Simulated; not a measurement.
CaHCl:

```
Ca Cl H
1.0
     3.85100    0.00000    0.00000
     0.00000    3.85100    0.00000
     0.00000    0.00000    6.86100
Ca Cl H
2 2 2
Direct
  0.50000 0.00000 0.85400
  0.00000 0.50000 0.14600
  0.50000 0.00000 0.30500
  0.00000 0.50000 0.69500
  0.50000 0.50000 0.00000
  0.00000 0.00000 0.00000
```

Program: an electronic-structure code. Alike in all runs: task band structure; potentials or basis built-in PAW; no spin polarisation; cell as given; k mesh 6 × 6 × 4; smearing fixed. Hardware: 2 threads of AMD EPYC 7R13 Processor (Zen 3), with other jobs on the host.

Q: Order these runs on this cell by their wall time, lowest first.
A. level r2SCAN; cutoff (eV) 500; level r2scan
B. level HSE06; cutoff (eV) 420; level hse06
C. level LDA; cutoff (eV) 420; level lda

A: C (1.8 s), A (4.5 s), B (39 s).

Not every run made on this cell is shown here.
